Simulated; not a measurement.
NF3 on the (100) surface of AlN, space group P6_3mc (No. 186) (top face towards +c; held atoms: 1, 2, 3, 4, 5, 6, 7, 8, 9, 10, 11, 12), one molecule per 31.4 Å². Starting structure (upright, lowest atom F over a top N site; the molecule's atoms stand last):

```yaml
crystal:
  lattice:
    - [6.26048, 0.00000, 0.00000]
    - [0.00000, 5.01798, 0.00000]
    - [0.00000, 0.00000, 26.47666]
  atoms:
    - { symbol: Al, position: [0.50000, 0.99827, 0.30215] }
    - { symbol: Al, position: [0.00000, 0.99827, 0.30215] }
    - { symbol: N, position: [0.50000, 0.61673, 0.30215] }
    - { symbol: N, position: [0.00000, 0.61673, 0.30215] }
    - { symbol: Al, position: [0.75000, 0.49827, 0.33628] }
    - { symbol: Al, position: [0.25000, 0.49827, 0.33628] }
    - { symbol: N, position: [0.75000, 0.11673, 0.33628] }
    - { symbol: N, position: [0.25000, 0.11673, 0.33628] }
    - { symbol: Al, position: [0.75000, 0.99827, 0.40454] }
    - { symbol: Al, position: [0.25000, 0.99827, 0.40454] }
    - { symbol: N, position: [0.75000, 0.61673, 0.40454] }
    - { symbol: N, position: [0.25000, 0.61673, 0.40454] }
    - { symbol: Al, position: [0.00000, 0.49609, 0.43662] }
    - { symbol: Al, position: [0.50000, 0.49609, 0.43662] }
    - { symbol: N, position: [0.00000, 0.11658, 0.43741] }
    - { symbol: N, position: [0.50000, 0.11658, 0.43741] }
    - { symbol: Al, position: [0.00000, 0.00415, 0.50926] }
    - { symbol: Al, position: [0.50000, 0.00415, 0.50926] }
    - { symbol: N, position: [0.00000, 0.62296, 0.50692] }
    - { symbol: N, position: [0.50000, 0.62296, 0.50692] }
    - { symbol: Al, position: [0.25000, 0.47212, 0.53043] }
    - { symbol: Al, position: [0.75000, 0.47212, 0.53043] }
    - { symbol: N, position: [0.25000, 0.12118, 0.53827] }
    - { symbol: N, position: [0.75000, 0.12118, 0.53827] }
    - { symbol: F, position: [0.76070, 0.46614, 0.68490] }
    - { symbol: N, position: [0.67186, 0.22272, 0.67920] }
    - { symbol: F, position: [0.75000, 0.12118, 0.63572] }
    - { symbol: F, position: [0.74839, 0.06909, 0.71697] }
```

The calculation used DFT PBE, scalar-relativistic, plane waves, PAW. Settings: cutoff 420 eV, Γ-centred mesh 3×3×1 on the computed 28-atom cell, Gaussian smearing of 0.05 eV; no spin polarisation. The cell repeats along c with a dipole correction in the vacuum.

E_ads is per molecule, from the clean relaxed slab and the free relaxed molecule; negative means bound; no zero-point or thermal terms, forces under 0.04 eV/Å, and the free molecule is spin-polarised where open-shell. Heights count from the highest slab atom.

Q: How strongly does it adsorb?

A: -0.03 eV.

Q: Does the molecule survive, and how close does it come to the surface?

A: It stays whole. Its lowest atom lies 3.36 Å over the highest slab atom; shortest contacts F–N 3.41 Å.

Q: How does the dipole along +c change?

A: The dipole changes by -0.002 e·Å a cell.

Each end is the local minimum that its start leads to. This functional has no dispersion correction, so weak binding is underestimated.

Wall time of the runs, where recorded: PBE cell relaxation (4 atoms), 18 s on 2 threads; PBE single point (3 runs, 4 to 28 atoms), 4.8 to 39 s each on 2 threads; PBE relaxation (4 runs, 4 to 28 atoms), 13 s to 8.6 min each on 2 to 4 threads. They ran on Arm Neoverse V1 or Arm Neoverse V2. Launch command of the longest: `dft run input.yaml --threads 2 --pin off --max-ram 5120MiB --backend cpu --events-out ev --progress --plain --runs-dir out`. The times give a sense of scale, and aren't a controlled comparison. The hosts were shared with other jobs. The program was a development build.
